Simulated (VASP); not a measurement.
KBr3, 8 atoms in the cell. The typed cell holds 8 atoms: a = 6.412 Å, b = 6.412 Å, c = 7.087 Å, α = 90.00°, β = 90.00°, γ = 120.00°. The cell comes from a database or a generator and needn't be the stable form of this composition. The cell isn't the ideal one: atoms moved at random, drawn with an rms of 0.05 Å.

* Program: VASP 6.6.1
* Task: single point
* Functional: PBE
* Potentials or basis: VASP PAW PBE potentials, release 64 (Br, K_sv)
* Cutoff: 520 eV
* k mesh: 5 × 5 × 4
* Occupations: fermi-dirac, width 0.05 eV
* Spin: no spin polarisation
* Further INCAR settings: ALGO = Normal; EDIFF = 1e-07; NBANDS = 40

Potentials or basis: VASP PAW PBE potentials, release 64 (Br, K_sv).

Run with:

```console
$ cat potpaw_PBE.64/Br/POTCAR potpaw_PBE.64/K_sv/POTCAR > POTCAR
$ mpirun -np 1 vasp_std > vasp.out
```

Hardware: 1 thread of Intel(R) Xeon(R) 6975P-C (Granite Rapids) (shared host).

Q: Estimate the wall time of this run.

A: Run time: 5.8 min on 1 thread of Intel(R) Xeon(R) 6975P-C (Granite Rapids), with other jobs on the host, peak memory 0.58 GiB. Counts: scf iterations 15, k points 51.
